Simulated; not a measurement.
**How the functional moves the response of SiC (P6_3mc) (LDA, r²SCAN and PBEsol)**

```
CELL_PARAMETERS angstrom
3.05636 0.00000 0.00000
-1.52818 2.64689 0.00000
0.00000 0.00000 5.01590
ATOMIC_POSITIONS crystal
Si 0.33333 0.66667 0.00460
Si 0.66667 0.33333 0.50460
C 0.33333 0.66667 0.38040
C 0.66667 0.33333 0.88040
```

This cell (10.14 Å³ an atom) was relaxed by PAW under LDA, and each functional gets its own cell relaxed so. Quantity: harmonic phonons by finite displacements (no LO-TO term; negative means unstable), on a 1×1×1 q mesh.

Runs: (1) LDA, all-electron LAPW, scalar-relativistic; k mesh 8×8×4, fixed occupations, basis error target 1 meV/atom. (2) r²SCAN, all-electron LAPW, scalar-relativistic; k mesh 8×8×4, fixed occupations, basis error target 1 meV/atom. (3) PBEsol, all-electron LAPW, scalar-relativistic; k mesh 8×8×4, fixed occupations, basis error target 1 meV/atom.

Under LDA: highest mode = 840 cm⁻¹, lowest optical at Γ = 258 cm⁻¹.

Which way does r²SCAN move the volume, and by how much?

a = 3.075, c = 5.048 Å, 10.34 Å³ an atom: 1.9 % larger.

What does r²SCAN give for these quantities?

| quantity | LDA | r²SCAN | change |
| --- | --- | --- | --- |
| highest mode | 840 cm⁻¹ | 845 cm⁻¹ | under 1 % |
| lowest optical at Γ | 258 cm⁻¹ | 271 cm⁻¹ | +5 % |

Which way does PBEsol move the volume, and by how much?

a = 3.076, c = 5.048 Å, 10.34 Å³ an atom: 1.9 % larger.

What does PBEsol give for these quantities?

```
           quantity       LDA    PBEsol  change
       highest mode  840 cm⁻¹  825 cm⁻¹    -2 %
lowest optical at Γ  258 cm⁻¹  253 cm⁻¹    -2 %
```

Keep in mind: zone-boundary modes aren't tested.

Wall-clock times, where recorded: LDA phonon run, 2 min on one thread of Intel Xeon Platinum 8375C (Ice Lake); r2SCAN phonon run, 3.3 min on one thread of Arm Neoverse V2; PBEsol phonon run, 3.4 min on one thread of AMD EPYC 7R43 (Zen 3). Launch command: `dft run input.yaml --threads 1 --pin off --max-ram 3072MiB --backend cpu --events-out ev --progress --plain --runs-dir out`. This isn't a like-for-like benchmark. The hosts were shared, so the times are rough. The program was a development build.
